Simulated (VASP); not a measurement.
Here is a VASP 6.6.1 calculation.

Contents of run.py:

```python
from ase import Atoms
from ase.calculators.vasp import Vasp
from ase.dft.bandgap import bandgap

atoms = Atoms(
    ['I', 'Ag'],
    cell=[[0.0, 3.0845, 3.0845], [3.0845, 0.0, 3.0845], [3.0845, 3.0845, 0.0]],
    scaled_positions=[[0.5, 0.5, 0.5], [0.0, 0.0, 0.0]],
    pbc=True,
)
calc = Vasp(
    directory='calc',
    xc='pbe',
    pp='PBE',
    setups={'base': 'minimal', 'I': '_GW', 'Ag': '_GW'},
    prec='Accurate',
    encut=550,
    ediff=1e-06,
    ismear=0,
    sigma=0.05,
    lreal=False,
    lasph=True,
    nelm=60,
    algo='Normal',
    isif=2,
    lwave=False,
    lcharg=False,
    kpts=[8, 8, 8],
    gamma=True,
    nbands=16,
)
atoms.calc = calc

print('energy (eV):', atoms.get_potential_energy())
print('free energy (eV):', atoms.get_potential_energy(force_consistent=True))
print('forces (eV/A):')
print(atoms.get_forces())
print('stress (eV/A^3, Voigt):', atoms.get_stress())
print('Fermi level (eV):', calc.get_fermi_level())
gap, top, bottom = bandgap(calc)
print('band gap (eV):', gap, 'from (spin, k, band)', top, 'to', bottom)
```

Potentials or basis: VASP PAW PBE potentials, release 64 (I_GW, Ag_GW).

The run is started by

```console
$ python run.py
```

Question: What does it give for the pressure?

Answer: -0.3 GPa.

Question: Predict the band gap on the k mesh.

Answer: 0.74 eV, indirect (least direct gap 2.25 eV).

Caveat: spin-orbit coupling is left out, which moves the levels of the heavy elements. PBE gaps usually lie below the measured ones, often by a third to a half.

Run time: the PBE single point behind this (2 atoms in its input) took 60 s on one MPI rank of Intel Xeon Platinum 8375C (Ice Lake). The host was shared with other jobs, which can slow a run.
